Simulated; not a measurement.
A run of the program is set up as follows.

input.yaml

```yaml
crystal:
  lattice:
    - [-1.9008, 1.9008, 3.3893]
    - [1.9008, -1.9008, 3.3893]
    - [1.9008, 1.9008, -3.3893]
  atoms:
    - { symbol: Ba, position: [0.0, 0.0, 0.0] }
    - { symbol: O, position: [0.6093, 0.6093, 0.0] }
    - { symbol: O, position: [0.3907, 0.3907, 0.0] }
hamiltonian:
  xc: pbe
  pseudopotentials: { kind: paw }
kpoints:
  mp_grid: { grid: [10, 10, 10] }
scf:
  occupations: { method: gaussian, width: 0.028 }
output:
  forces: true
  stress: true
  eigenvalues: true
```

Potentials or basis: built-in PAW.

Run with:

```console
$ dft run input.yaml --threads 2 --pin off --max-ram 5632MiB --backend cpu --events-out ev --progress --plain --runs-dir out
```

(1) What does it give for the band gap on the k mesh?

(2) What does it give for the pressure?

(3) Predict the largest force.

Results:

(1) 2.26 eV, direct.

(2) 2.9 GPa.

(3) 0.072 eV/Å.

Caveat: the pressure holds a Pulay correction of +0.5 GPa for the finite cutoff; spin-orbit coupling is left out, which moves the levels of the heavy elements.
